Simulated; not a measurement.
# Te2Rh: distorted cells

These are results of an electronic-structure code, DFT PBEsol, scalar-relativistic, plane waves, PAW, not measurements.

Plane waves to 420 eV, a k mesh through Γ of 12×12×8 on the computed 3-atom cell and Gaussian smearing (0.10 eV); no spin polarisation.

Reference cell:

```
Te Rh
1.0
     3.92000    0.00000    0.00000
    -1.96000    3.39482    0.00000
     0.00000    0.00000    5.41000
Te Rh
2 1
Direct
  0.33333 0.66667 0.25000
  0.66667 0.33333 0.75000
  0.00000 0.00000 0.00000
```

Each variant moves atoms of this cell by the vectors given, if any (Å), and then applies a symmetric strain (tensor components, Cartesian axes). The reference cell isn't relaxed at this level. Energies are per atom at zero smearing, counted from the lowest variant. Pressure is positive in compression.

1. strain (xx yy zz yz xz xy, %) -3.92 -3.92 2.08 0.00 0.00 0.00; moves: Te1 (0.000, 0.000, 0.073); Te2 (0.000, 0.000, -0.073)
2. strain (xx yy zz yz xz xy, %) -0.47 -0.47 -9.47 0.00 0.00 0.00; moves: Te1 (0.000, 0.000, -0.037); Te2 (0.000, 0.000, 0.037)
3. strain (xx yy zz yz xz xy, %) -0.70 -4.44 0.82 -0.81 -0.43 1.36; moves: Te1 (0.035, 0.119, 0.052); Te2 (0.122, -0.065, -0.053); Rh3 (-0.157, -0.054, 0.002)
4. strain (xx yy zz yz xz xy, %) 4.90 4.90 1.90 0.00 0.00 0.00; moves: Te1 (0.000, 0.000, -0.122); Te2 (0.000, 0.000, 0.122)
5. strain (xx yy zz yz xz xy, %) -0.03 -0.03 -1.53 0.00 0.00 0.00; moves: Te1 (0.000, 0.000, 0.184); Te2 (0.000, 0.000, -0.184)
6. no strain; moves: Rh3 (0.225, 0.000, 0.000)
7. strain (xx yy zz yz xz xy, %) -2.17 -2.17 0.83 0.00 0.00 0.00; moves: Te1 (0.000, 0.000, 0.037); Te2 (0.000, 0.000, -0.037)
8. strain (xx yy zz yz xz xy, %) 2.50 2.50 -6.50 0.00 0.00 0.00; moves: Te1 (0.000, 0.000, 0.122); Te2 (0.000, 0.000, -0.122)

```tsv
result	ΔE (meV/atom)	P (GPa)	largest force (eV/Å)
A	82.6	1.55	2.39
B	70.3	-5.88	0.05
C	69.6	-5.62	1.46
D	20.0	3.44	0.09
E	39.1	-4.64	0.97
F	136.9	5.79	2.76
G	96.2	13.24	1.61
H	0.0	1.88	0.09
```

Q: Which variant gave which result?

A: A is 6, B is 4, C is 5, D is 1, E is 8, F is 3, G is 2, H is 7.

Timing: 8 timed runs behind this (PBEsol single point; inputs of 3 atoms) took 7.4 to 56 s of wall time each (median 9.6 s), on one thread (processor not recorded). The program was a development build.
